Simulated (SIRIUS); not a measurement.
**AlP under changes of volume**

One of the cells (20.651 Å³/atom); the others are scaled copies at fixed shape and fractional positions:

```
P Al
1.0
     0.00000    2.74355    2.74355
     2.74355    0.00000    2.74355
     2.74355    2.74355    0.00000
P Al
1 1
Direct
  0.75000 0.75000 0.75000
  0.00000 0.00000 0.00000
```

```yaml
Program: SIRIUS 7.12.0
Functional: PBE
Potentials_or_basis: all-electron FP-LAPW
Cutoff: 179 eV
Basis: apw+lo standard
k_mesh: 8 × 8 × 8
Occupations: fermi-dirac, width 0.05 eV
Spin: no spin polarisation
```

```csv
volume (Å³/atom),energy over the lowest point (meV/atom),gap on the mesh (eV)
19.031,48.62,1.44
19.436,28.39,1.49
19.841,?,?
20.651,0.20,1.61
21.056,0.00,1.65
21.461,3.60,1.68
```

Question: What does the run at 19.841 Å³/atom give?

Answer: Energy over the lowest point 13.91 meV/atom; gap on the mesh 1.53 eV.

Worked out: A Birch-Murnaghan fit of order 3 (a polynomial in V^(-2/3)) to the other rows has its minimum at 20.88 Å³/atom with B0 = V·E''(V) = 82 GPa and B' = 4.2. It gives 13.94 meV/atom at 19.841 Å³/atom, against the run's 13.91. A straight line through the other rows of the gap, of slope 2 eV per unit of ln V, gives 1.53 eV, against the run's 1.53.

Energies are extrapolated to zero smearing.

A mesh can miss the band edges.

Run times: 6 timed runs behind this (PBE equation of state; inputs of 2 atoms) took 33 to 37 s of wall time each (median 35 s), on one thread of Arm Neoverse V1. The hosts were shared, so the times are rough.
